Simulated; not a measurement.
## What DFT gives for NaSbF₆

```yaml
crystal:
  lattice:
    - [0.00000, 4.06900, 4.06900]
    - [4.06900, 0.00000, 4.06900]
    - [4.06900, 4.06900, 0.00000]
  atoms:
    - { symbol: Sb, position: [0.00000, 0.00000, 0.00000] }
    - { symbol: F, position: [0.78300, 0.21700, 0.21700] }
    - { symbol: F, position: [0.21700, 0.78300, 0.21700] }
    - { symbol: F, position: [0.21700, 0.78300, 0.78300] }
    - { symbol: F, position: [0.78300, 0.21700, 0.78300] }
    - { symbol: F, position: [0.21700, 0.21700, 0.78300] }
    - { symbol: F, position: [0.78300, 0.78300, 0.21700] }
    - { symbol: Na, position: [0.50000, 0.50000, 0.50000] }
```

Level: r2SCAN, no spin polarisation; 500 eV; 6×6×6 Γ-centred mesh; fermi-dirac occupations (width 0.1 eV); the program, fixed geometry.

(1) What does the stress say?

(2) How is the charge shared?

(3) What is the formation energy?

(4) Where is the largest force?

(5) What is the character of the valence top and the conduction bottom?

(6) Metal or insulator? Give the gap.

(7) What do density and ELF say about some of the short contacts?

Origin: a database entry at a rescaled volume. 

Results:

(1) The pressure is 20.6 GPa (compression positive), so with the atoms held at these fractions the cell would first expand; the forces are large, so a full relaxation may end otherwise.

(2) Bader charges in e: Na +0.93, Sb +3.61, F -0.76. In the mean Sb gives up most and F takes most.

(3) -2.51 eV an atom against the elements' usual phases (free molecules for gases, crystals otherwise, with no correction for O₂ or N₂), so it is bound against them; other compounds may still compete. Relaxing would lower it.

(4) The largest is on F4 (and as large on other atoms): 5.07 eV/Å, components (-5.07, 0.00, 0.00). It makes 180° with the line to a nearest neighbour, Sb1 at 1.77 Å, pointing away from it.

(5) Within 0.7 eV of the edges, the states project mainly on F p (100 %) below the gap and on Na s (56 %), Sb s (20 %) and F s (13 %) above it.

(6) The gap is 8.08 eV, direct at the points sampled.

(7) Sb–F at 1.77 Å: least valence density 1.14 e/Å³ and ELF 0.24 there. Na–F at 2.30 Å: least valence density 0.11 e/Å³ and ELF 0.02 there, a closed-shell (ionic or weak) contact. These are pseudo-fields; inside the PAW spheres they differ from the all-electron ones.

The run behind this (8 atoms in its input) took 55 s of wall time on one thread (processor not recorded). The program was a development build.
